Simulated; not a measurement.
TaRu: a sweep of one setting

```
CELL_PARAMETERS angstrom
3.04096 0.00000 0.00000
0.00000 3.04096 0.00000
0.00000 0.00000 3.40983
ATOMIC_POSITIONS crystal
Ta 0.50000 0.50000 0.50000
Ru 0.00000 0.00000 0.00000
```

Atom numbers follow the list: Ta1, Ru2.

The cell is the one relaxed in the Materials Project (mp-1601), not relaxed further here; entries there can be hypothetical.

Spin polarisation is left out, and whether a magnetic state lies lower isn't shown here.

Spin–orbit coupling is left out, though it moves levels of the heavy atoms by tenths of an eV or more.

The calculation used DFT, r2SCAN, PAW with the program's default frozen-core files, scalar-relativistic.

Sampling and basis: a Γ-centred 11×11×10 k mesh, Fermi–Dirac smearing of 0.05 eV, cutoff 500 eV, no spin polarisation; the PAW files were made with PBE, and the program remakes their frozen cores for this functional. One setting is then changed at a time.

P includes the program's estimate of the Pulay (finite-basis) term, listed apart; without it the pressure would be far more sensitive to the cutoff.

| PAW cutoff (eV) | free energy less the base's (meV/atom) | P (GPa) | Pulay term in P (GPa) | Vzz Ta1 (10²¹ V/m²) |
| --- | --- | --- | --- | --- |
| 500 (base) | 0.0 | -0.47 | 0.08 | 2.40 |
| 150 | 27209 | -65.77 | 824.02 | 1.37 |
| 200 | 5255 | -0.20 | 254.33 | 1.12 |
| 250 | 776 | -0.78 | 52.41 | 2.36 |
| 600 | -1.8 | -0.45 | 0.06 | 2.39 |
| 800 | -3.5 | -0.48 | 0.02 | 2.40 |

Run times: 6 timed runs behind this (inputs of 2 atoms) took 3.2 to 27 s of wall time each (median 5.3 s), on one thread (processor not recorded). Launch command of the longest: `dft run input.yaml --threads 1 --pin off --max-ram 2048MiB --backend cpu --events-out ev --progress --plain --runs-dir out`. The program was a development build.
